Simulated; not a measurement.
# CrTe (P6_3/mmc): equation of state

An exercise on one series of results from a longer session: the logs are not shown, and one member is left open.

Computed with an electronic-structure code (DFT PBE+U (U_eff = 3.7 eV on Cr 3d), scalar-relativistic, plane waves, PAW, unless a step's input says otherwise).

## The system as given

The structure is hexagonal, space group P6_3/mmc (No. 194). The conventional cell has a = 4.235 Å, b = 4.235 Å, c = 6.482 Å, α = 90.00°, β = 90.00°, γ = 120.00°. Around Cr (site symmetry -3m) lie 6 Te at 2.93 Å and 2 Cr at 3.24 Å. Te (site symmetry -6m2) has 6 Cr at 2.93 Å as nearest neighbours.

As a file:

```
Cr Te
1.0
     4.23486    0.00000    0.00000
    -2.11743    3.66749    0.00000
     0.00000    0.00000    6.48181
Cr Te
2 2
Direct
  0.00000 0.00000 0.00000
  0.00000 0.00000 0.50000
  0.33333 0.66667 0.25000
  0.66667 0.33333 0.75000
```

An earlier run at PBE+U (U_eff = 3.7 eV on Cr 3d) left this cell at 25.168 Å³/atom and 0.06 GPa (8×8×6 mesh).

Volume factors to run: 0.980, 1.020, 0.960, 1.040.

The first run:

input.yaml reads:

```yaml
crystal:
  lattice:
    - [4.2064331307, 0.0, 0.0]
    - [-2.1032165654, 3.6428779505, 0.0]
    - [0.0, 0.0, 6.4383082103]
  atoms:
    - { symbol: Cr, position: [0.0, 0.0, 0.0], spin: 4.47 }
    - { symbol: Cr, position: [0.0, 0.0, 0.5], spin: 4.47 }
    - { symbol: Te, position: [0.3333333333, 0.6666666667, 0.25] }
    - { symbol: Te, position: [0.6666666667, 0.3333333333, 0.75] }
basis:
  ecutwfc: 420
  ecutrho_ratio: 4
kpoints:
  mp_grid: { grid: [8, 8, 6] }
hamiltonian:
  xc: pbe
  hubbard:
    sites:
      - { species: Cr, l: d, u_eff: 3.7, starting_ns: start.occupation_matrices }
    ns_hold: { iters: 6 }
scf:
  occupations: { method: gaussian, width: 0.05 }
  lower_state_search: "off"
output:
  forces: true
  stress: true
  eigenvalues: true
  populations: true
magnetization:
  spin_polarized: true
relax:
  f_tol: 0.01
  max_steps: 40
  cell: { stress_tol: 0.1, fix: [volume] }
```

The open shells start from the occupation matrices of the run at the neighbouring geometry (file start.occupation_matrices).

Run with:

```bash
dft run input.yaml --threads 2 --pin off --max-ram 5120MiB --backend cpu --events-out ev --progress --plain --runs-dir out
```

Steps of the session up to this table: Scaling the volume by 0.980; Scaling the volume by 1.020; Volume × 0.960; Scaling the volume by 1.040.

One table of the session follows, with a row left open; its other results are not shown here.

It belongs to the step «Energy and pressure against volume». 

```
volume (Å³/atom)  energy (meV/atom)  pressure (GPa)  moment of atom 1 (μB)
          24.161               7.51            2.44                   4.02
          24.664               1.90            1.18                   4.04
          25.168               0.00            0.06                   4.07
          25.671                  ?               ?                      ?
          26.174               5.77           -1.82                   4.11
```

**Question.** Estimate the row for volume (Å³/atom) = 25.671.

Worked estimate for «energy (meV/atom)». A straight line through the neighbours (25.168, 0.00) and (26.174, 5.77) gives 0.00 + (5.77 − 0.00) × (25.671 − 25.168) / (26.174 − 25.168) = 2.88; a parabola fitted to 3 rows on both sides gives 1.29.

As computed: energy (meV/atom): 1.41; pressure (GPa): -0.93; moment of atom 1 (μB): 4.09. In «energy (meV/atom)» the line misses by +1.47 and the parabola by -0.12.

Limits of these values: Warnings in the runs' records: filled band counts differ across k points, stability check not made.

Timing: 5 of the runs behind this (inputs of 4 atoms) took 26 to 59 s of wall time each (median 31 s), on 2 threads of Arm Neoverse V2. The hosts were shared, and the program was a development build.
